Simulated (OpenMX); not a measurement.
**SiO2 under changes of volume**

One of the cells (12.634 Å³/atom); the others are scaled copies at fixed shape and fractional positions:

```xyz
9
Lattice="4.9166 0.0000 0.0000 -2.4583 4.2579 0.0000 0.0000 0.0000 5.4316" Properties=species:S:1:pos:R:3 pbc="T T T"
Si    2.3049    0.0000    3.6211
Si    1.3058    2.2618    0.0000
Si   -1.1524    1.9961    1.8105
O     3.2409    0.6154    2.4561
O     2.7632    2.4989    0.6455
O     1.3708    1.1435    4.2666
O     0.3049    1.7589    1.1650
O     0.7826    3.6424    4.7861
O    -1.0875    3.1144    2.9756
```

The cell comes from a database or a generator and needn't be the stable form of this composition.

| Property | Result |
| --- | --- |
| Program | OpenMX 3.8.5 |
| Functional | LDA |
| Potentials or basis | OpenMX 2013 LDA set, Si7.0-s2p2d1, O6.0-s2p2d1, fixed grid of 50 × 50 × 64 points |
| k mesh | 7 × 7 × 5 |
| Occupations | fermi-dirac, width 0.05 eV |
| Spin | no spin polarisation |

```tsv
volume (Å³/atom)	energy over the lowest point (meV/atom)	gap on the mesh (eV)	largest force (eV/Å)
11.876	?	?	?
12.129	19.68	6.48	0.955
12.381	6.45	6.31	0.691
12.634	0.11	6.14	0.450
12.887	0.00	5.96	0.230
13.139	5.54	5.79	0.113
13.392	16.22	5.61	0.241
```

Question: What does the run at 11.876 Å³/atom give?

Answer: Energy over the lowest point 40.53 meV/atom; gap on the mesh 6.65 eV; largest force 1.236 eV/Å.

Worked out: A Birch-Murnaghan fit of order 3 (a polynomial in V^(-2/3)) to the other rows has its minimum at 12.76 Å³/atom with B0 = V·E''(V) = 190 GPa and B' = 4.1 at fixed shape and positions, which overstates the stiffness. It gives 40.60 meV/atom at 11.876 Å³/atom, against the run's 40.53. A straight line through the other rows of the gap, of slope -8.78 eV per unit of ln V, extrapolates to 6.67 eV, against the run's 6.65.

Energies are extrapolated to zero smearing.

Caveats: an odd mesh through Γ misses points on the zone boundary, where band edges often lie; the basis of atomic orbitals isn't converged, which shifts pressures, moduli and gaps; forces of over 1 eV/Å show positions far from the minimum, so gaps and moduli don't describe the material at rest (some runs).

Timing: 7 timed runs behind this (LDA single point; inputs of 9 atoms) needed 2.8 to 3.1 min of wall time each (median 2.9 min), on one thread of Arm Neoverse V2. Launch command: `openmx SiO2.dat -nt 1 > SiO2.std`. The hosts were shared with other jobs, which can slow a run.
